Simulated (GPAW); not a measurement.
# SiC (Moissanite 3C) (F-43m) in GPAW: single point with PBE

Aim: the single point of SiC (Moissanite 3C) with PBE.

Everything below comes from runs of GPAW 26.7.0. Logs are shortened: lines on timing, memory, paths and dates and some standing lists are left out, and cuts for length are marked. The log counts tension as positive stress, the text compression.

## 1. The structure

The structure is cubic, space group F-43m (No. 216). The conventional cell has a = 4.358 Å, b = 4.358 Å, c = 4.358 Å, α = 90.00°, β = 90.00°, γ = 90.00°. Si (site symmetry -43m) is surrounded by 4 C at 1.89 Å. Around C (site symmetry -43m) lie 4 Si at 1.89 Å.

## 2. Single point, PBE

File run.py:

```python
import spglib
from ase import Atoms
from ase.dft.bandgap import bandgap
from ase.io import read, write
from ase.units import GPa
from gpaw import GPAW, PW

atoms = read('SiC.cif')
cell, positions, numbers = spglib.find_primitive(
    (atoms.cell[:], atoms.get_scaled_positions(), atoms.numbers), symprec=1e-4)
atoms = Atoms(numbers, cell=cell, scaled_positions=positions, pbc=True)

calc = GPAW(mode=PW(300),
            xc='PBE',
            kpts={'size': (10, 10, 10), 'gamma': True},
            occupations={'name': 'fermi-dirac', 'width': 0.05},
            nbands=11,
            convergence={'density': 1e-05, 'energy': 1e-05},
            maxiter=75,
            txt='gpaw.txt')
atoms.calc = calc
energy = atoms.get_potential_energy()
forces = atoms.get_forces()
stress = atoms.get_stress()
calc.write('gs.gpw')
write('result.traj', atoms)
print(f'Energy: {energy:.6f} eV')
print('Forces (eV/A):')
print(forces.round(4))
print('Stress (GPa):', (stress / GPa).round(3))
print('Fermi level:', round(calc.get_fermi_level(), 4), 'eV')
print(f'Gap: {bandgap(calc)[0]:.4f} eV, direct: {bandgap(calc, direct=True)[0]:.4f} eV')
```

File SiC.cif:

```cif
data_SiC
_cell_length_a 4.35800000
_cell_length_b 4.35800000
_cell_length_c 4.35800000
_cell_angle_alpha 90.00000000
_cell_angle_beta 90.00000000
_cell_angle_gamma 90.00000000
_space_group_name_H-M_alt 'F-43m'
_space_group_name_Hall 'F -4 2 3'
_space_group_IT_number 216
loop_
_space_group_symop_operation_xyz
'x,y,z'
'y,-x,-z'
'-x,-y,z'
'-y,x,-z'
'x,-y,-z'
'y,x,z'
'-x,y,-z'
'-y,-x,z'
'z,x,y'
'-z,y,-x'
'z,-x,-y'
'-z,-y,x'
'-z,x,-y'
'z,y,x'
'-z,-x,y'
'z,-y,-x'
'y,z,x'
'-x,-z,y'
'-y,z,-x'
'x,-z,-y'
'-y,-z,x'
'x,z,y'
'y,-z,-x'
'-x,z,-y'
'x,y+1/2,z+1/2'
'y,-x+1/2,-z+1/2'
'-x,-y+1/2,z+1/2'
'-y,x+1/2,-z+1/2'
'x,-y+1/2,-z+1/2'
'y,x+1/2,z+1/2'
'-x,y+1/2,-z+1/2'
'-y,-x+1/2,z+1/2'
'z,x+1/2,y+1/2'
'-z,y+1/2,-x+1/2'
'z,-x+1/2,-y+1/2'
'-z,-y+1/2,x+1/2'
'-z,x+1/2,-y+1/2'
'z,y+1/2,x+1/2'
'-z,-x+1/2,y+1/2'
'z,-y+1/2,-x+1/2'
'y,z+1/2,x+1/2'
'-x,-z+1/2,y+1/2'
'-y,z+1/2,-x+1/2'
'x,-z+1/2,-y+1/2'
'-y,-z+1/2,x+1/2'
'x,z+1/2,y+1/2'
'y,-z+1/2,-x+1/2'
'-x,z+1/2,-y+1/2'
'x+1/2,y,z+1/2'
'y+1/2,-x,-z+1/2'
'-x+1/2,-y,z+1/2'
'-y+1/2,x,-z+1/2'
'x+1/2,-y,-z+1/2'
'y+1/2,x,z+1/2'
'-x+1/2,y,-z+1/2'
'-y+1/2,-x,z+1/2'
'z+1/2,x,y+1/2'
'-z+1/2,y,-x+1/2'
'z+1/2,-x,-y+1/2'
'-z+1/2,-y,x+1/2'
'-z+1/2,x,-y+1/2'
'z+1/2,y,x+1/2'
'-z+1/2,-x,y+1/2'
'z+1/2,-y,-x+1/2'
'y+1/2,z,x+1/2'
'-x+1/2,-z,y+1/2'
'-y+1/2,z,-x+1/2'
'x+1/2,-z,-y+1/2'
'-y+1/2,-z,x+1/2'
'x+1/2,z,y+1/2'
'y+1/2,-z,-x+1/2'
'-x+1/2,z,-y+1/2'
'x+1/2,y+1/2,z'
'y+1/2,-x+1/2,-z'
'-x+1/2,-y+1/2,z'
'-y+1/2,x+1/2,-z'
'x+1/2,-y+1/2,-z'
'y+1/2,x+1/2,z'
'-x+1/2,y+1/2,-z'
'-y+1/2,-x+1/2,z'
'z+1/2,x+1/2,y'
'-z+1/2,y+1/2,-x'
'z+1/2,-x+1/2,-y'
'-z+1/2,-y+1/2,x'
'-z+1/2,x+1/2,-y'
'z+1/2,y+1/2,x'
'-z+1/2,-x+1/2,y'
'z+1/2,-y+1/2,-x'
'y+1/2,z+1/2,x'
'-x+1/2,-z+1/2,y'
'-y+1/2,z+1/2,-x'
'x+1/2,-z+1/2,-y'
'-y+1/2,-z+1/2,x'
'x+1/2,z+1/2,y'
'y+1/2,-z+1/2,-x'
'-x+1/2,z+1/2,-y'
loop_
_atom_site_label
_atom_site_type_symbol
_atom_site_symmetry_multiplicity
_atom_site_Wyckoff_symbol
_atom_site_fract_x
_atom_site_fract_y
_atom_site_fract_z
_atom_site_occupancy
Si1 Si 4 a 0.0000000000 0.0000000000 0.0000000000 1
C1 C 4 c 0.2500000000 0.2500000000 0.2500000000 1
```

Potentials or basis: GPAW PAW data sets (gpaw-data 1.2.1), pw.

Started as:

```sh
$ OMP_NUM_THREADS=1 python run.py
```

gpaw.txt:

```text
__  _  _
 | _ |_)|_||  |
 |__||  | ||/\| - 26.7.0

Input parameters:
  mode=PW(ecut=300.0),
  convergence={'density': 1e-05, 'energy': 1e-05},
  kpts=MonkhorstPack(size=(10, 10, 10), gamma=True),
  maxiter=75,
  nbands=11,
  occupations=Occupations(name='fermi-dirac', width=0.05),
  xc=XC(name='PBE')

Diagonalizing LCAO Hamiltonian
Converting LCAO to pw mode

           C
       Si

Atoms  # Å, Bohr magnetons
|   | symbol |        x |        y |        z |    initial magnetic moments |
|---|--------|----------|----------|----------|-----------------------------|
| 0 |     Si | 0.000000 | 0.000000 | 0.000000 | ( 0.0000,  0.0000,  0.0000) |
| 1 |      C | 1.089500 | 1.089500 | 1.089500 | ( 0.0000,  0.0000,  0.0000) |

Unit cell  # Å
| periodic |        x |        y |        z |  lengths |    angles |
|----------|----------|----------|----------|----------|-----------|
|      yes | 0.000000 | 2.179000 | 2.179000 | 3.081571 | 60.000000 |
|      yes | 2.179000 | 0.000000 | 2.179000 | 3.081571 | 60.000000 |
|      yes | 2.179000 | 2.179000 | 0.000000 | 3.081571 | 60.000000 |

Number of symmetries: 24
Symmetry operations  # r_c * U_cc + t_c -> r_c
|    | kind |            matrix            |
|----|------|------------------------------|
|  0 |  E   |  1, 0, 0,  0, 1, 0,  0, 0, 1 |
|  1 |  σ   |  1, 0, 0,  0, 0, 1,  0, 1, 0 |
|  2 |  σ   |  1, 0,-1,  0, 1,-1,  0, 0,-1 |
|  3 |  C3  |  1, 0,-1,  0, 0,-1,  0, 1,-1 |
|  4 |  C3  |  1,-1, 0,  0,-1, 1,  0,-1, 0 |
|  5 |  σ   |  1,-1, 0,  0,-1, 0,  0,-1, 1 |
|  6 |  σ   |  0, 1, 0,  1, 0, 0,  0, 0, 1 |
|  7 |  C3  |  0, 1, 0,  0, 0, 1,  1, 0, 0 |
|  8 |  C2  |  0, 1,-1,  1, 0,-1,  0, 0,-1 |
|  9 |  S4  |  0, 1,-1,  0, 0,-1,  1, 0,-1 |
| 10 |  C3  |  0, 0, 1,  1, 0, 0,  0, 1, 0 |
| 11 |  σ   |  0, 0, 1,  0, 1, 0,  1, 0, 0 |
| 12 |  S4  |  0, 0,-1,  1, 0,-1,  0, 1,-1 |
| 13 |  C3  |  0, 0,-1,  0, 1,-1,  1, 0,-1 |
| 14 |  S4  |  0,-1, 1,  1,-1, 0,  0,-1, 0 |
| 15 |  C2  |  0,-1, 1,  0,-1, 0,  1,-1, 0 |
| 16 |  C3  |  0,-1, 0,  1,-1, 0,  0,-1, 1 |
| 17 |  S4  |  0,-1, 0,  0,-1, 1,  1,-1, 0 |
| 18 |  S4  | -1, 1, 0, -1, 0, 1, -1, 0, 0 |
| 19 |  C3  | -1, 1, 0, -1, 0, 0, -1, 0, 1 |
| 20 |  C3  | -1, 0, 1, -1, 1, 0, -1, 0, 0 |
| 21 |  S4  | -1, 0, 1, -1, 0, 0, -1, 1, 0 |
| 22 |  σ   | -1, 0, 0, -1, 1, 0, -1, 0, 1 |
| 23 |  C2  | -1, 0, 0, -1, 0, 1, -1, 1, 0 |

BZ-sampling:
  Number of BZ points: 1000
  Number of IBZ points: 47

  Monkhorst-Pack size: [10, 10, 10]
  Monkhorst-Pack shift: [0.05, 0.05, 0.05]

K-points  # in reciprocal-cell coordinates
|     |                                coordinates |     weight |
|-----|--------------------------------------------|------------|
|   0 | (  0.00000000,   0.00000000,   0.00000000) | 0.00100000 |
|   1 | (  0.10000000,   0.10000000,   0.00000000) | 0.00600000 |
|   2 | (  0.10000000,   0.10000000,   0.10000000) | 0.00800000 |
|   3 | (  0.20000000,   0.10000000,   0.10000000) | 0.01200000 |
|   4 | (  0.20000000,   0.20000000,   0.00000000) | 0.00600000 |
|   5 | (  0.20000000,   0.20000000,   0.10000000) | 0.02400000 |
|   6 | (  0.20000000,   0.20000000,   0.20000000) | 0.00800000 |
|   7 | (  0.30000000,   0.20000000,   0.10000000) | 0.02400000 |
|   8 | (  0.30000000,   0.20000000,   0.20000000) | 0.02400000 |
|   9 | (  0.30000000,   0.30000000,   0.00000000) | 0.00600000 |
| ... |                                            |            |
|  46 | (  0.50000000,   0.50000000,   0.50000000) | 0.00400000 |

Plane wave coefficients: 262
Cutoff: 300.0 eV

Spin-components: 1 (collinear spins)
Bands:           11
Projectors:      10
Spin-degeneracy: 2
Datatype:        complex128

Parallelization:
  kpt:    1
  domain: 1
  band:   1

Density:
  Valence electrons: 8.0
  Components: 1
  Grid points: [14 14 14]
  Charge: 0.0  # |e|

Potential:
  Grid points: [14 14 14]

species:
  Si:
    name:    Silicon
    Z:       14.0
    valence: 4
    core:    10
    charge:  0.0  # [|e|]
    compensation charges:
      type: gauss
      rc: 0.33  # [Å]
      lmax: 2
    cutoffs:
      filter: 1.86  # [Å]
      core: 2.06  # [Å]
    projectors
    | kind |    occ | energy [eV] | rcut [Å] |
    |------|--------|-------------|----------|
    |   3s |  2.000 |     -10.812 |    1.058 |
    |   3p |  2.000 |      -4.081 |    1.058 |
    |    s |        |      16.399 |    1.058 |
    |    p |        |      23.130 |    1.058 |
    |    d |        |       0.000 |    1.058 |

    Using partial waves for Si as LCAO basis

  C:
    name:    Carbon
    Z:       6.0
    valence: 4
    core:    2
    charge:  0.0  # [|e|]
    compensation charges:
      type: gauss
      rc: 0.20  # [Å]
      lmax: 2
    cutoffs:
      filter: 1.14  # [Å]
      core: 1.14  # [Å]
    projectors
    | kind |    occ | energy [eV] | rcut [Å] |
    |------|--------|-------------|----------|
    |   2s |  2.000 |     -13.751 |    0.635 |
    |   2p |  2.000 |      -5.284 |    0.635 |
    |    s |        |      13.461 |    0.635 |
    |    p |        |      21.927 |    0.635 |
    |    d |        |       0.000 |    0.635 |

    Using partial waves for C as LCAO basis

Reference energy: -8913.972366  # eV

eigensolver:
  PPCG
  Converge bands: occupied
  niter=2

density mixing:
  MSR1-Mixer
  Pratt-step length: 0.05
  Maximum mixing coefficient: 0.75
  Old densities: 10
  SVD Regularization: 0.005
  Good broyden scale: 1.0
  Trust region scale: 1.0
  Backstep threshold: 4.0
  History deletion threshold: 6.0
  Fourier metric: weight=20.0, sigma=0.015

occupation numbers:
  Fermi-Dirac:
    width: 0.0500  # eV

poisson solver:
  ecut: 2400.0  # eV

xc functional:
  name: PBE with 2 nearest neighbor stencil

convergence criteria:
- Maximum integral of absolute [dens]ity change: 1e-05 electrons / valence electron
- Maximum [total energy] change in last 3 cyles: 1e-05 eV / valence electron
- Maximum integral of absolute [eigenst]ate change: 4e-08 eV^2 / valence electron
maximum number of iterations: 75

SCF iterations
|iter     | |      energy | eigst |  dens |
|---------|-|-------------|-------|-------|
|iter:   1| |  -15.750328 | -0.18 |       |
|iter:   2| |  -15.433756 | -2.67 | -0.59 |
|iter:   3| |  -14.338678 | -1.21 | -0.63 |
|iter:   4| |  -14.341918 | -3.13 | -1.33 |
|iter:   5| |  -14.344375 | -3.70 | -1.71 |
|iter:   6| |  -14.344433 | -5.80 | -2.76 |
|iter:   7| |  -14.344439c| -6.87 | -3.28 |
|iter:   8| |  -14.344440c| -8.34c| -4.08 |
|iter:   9| |  -14.344440c| -8.70c| -5.12c|

Converged in 9 steps
Energy contributions relative to reference atoms: (reference = -8913.972366)

Energy contributions:
  Kinetic:          13.570818
  Coulomb:         -10.645320
  Zero:             -0.002351
  External:          0.000000
  Xc:              -17.267586
  Entropy:          -0.000000
  Spinorbit:         0.000000
  ----------------------------
  Free energy:     -14.344440
  Extrapolated:    -14.344440

dipole moment: (-10.796963, -10.796963, -10.796963)  # |e|*Ang

Fermi level: 8.963
Eigenvalues  # (at kpt = [0.000, 0.000, 0.000])
| band index |      eig [eV] | occ [0-2] |
|------------|---------------|-----------|
|          0 |        -7.207 |     2.000 |
|          1 |         8.288 |     2.000 |
|          2 |         8.288 |     2.000 |
|          3 |         8.288 |     2.000 |
|          4 |        14.414 |     0.000 |
|          5 |        15.568 |     0.000 |
|          6 |        15.568 |     0.000 |
|          7 |        15.568 |     0.000 |
|          8 |        22.777 |     0.000 |
|          9 |        22.777 |     0.000 |
|         10 |        24.770 |     0.000 |

Gap: 1.314 eV
Transition (v -> c):
  (s=0, k=0, n=3, [0.00, 0.00, 0.00]) -> (s=0, k=41, n=4, [0.50, 0.50, 0.00])
Direct/indirect transitions are different
Direct gap: 4.479 eV
Transition at: (s=0, k=41, n=3, [0.50, 0.50, 0.00])

Forces  # eV/Ang
|       x |        y |        z |
|---------|----------|----------|
| 0.00000 | -0.00000 | -0.00000 |  # Si   0
| 0.00000 |  0.00000 |  0.00000 |  # C    1

Stress tensor  # eV/Ang^3
|         x |         y |         z |
|-----------|-----------|-----------|
|  0.069069 | -0.000000 |  0.000000 |
| -0.000000 |  0.069069 | -0.000000 |
|  0.000000 | -0.000000 |  0.069069 |

# Writing to gs.gpw (mode='')
```

Wall time 4.5 s (1 thread of Arm Neoverse V2, shared host); peak memory 0.12 GiB.

These settings aren't checked as converged: the numbers below hold their error.

Results:

* Free energy: -14.3444 eV
* Pressure: -11.1 GPa
* Band gap on the k mesh: 1.31 eV, indirect (least direct gap 4.48 eV)

Caveat: the cutoff is short for stress and forces, so pressures can be off by a GPa or more.
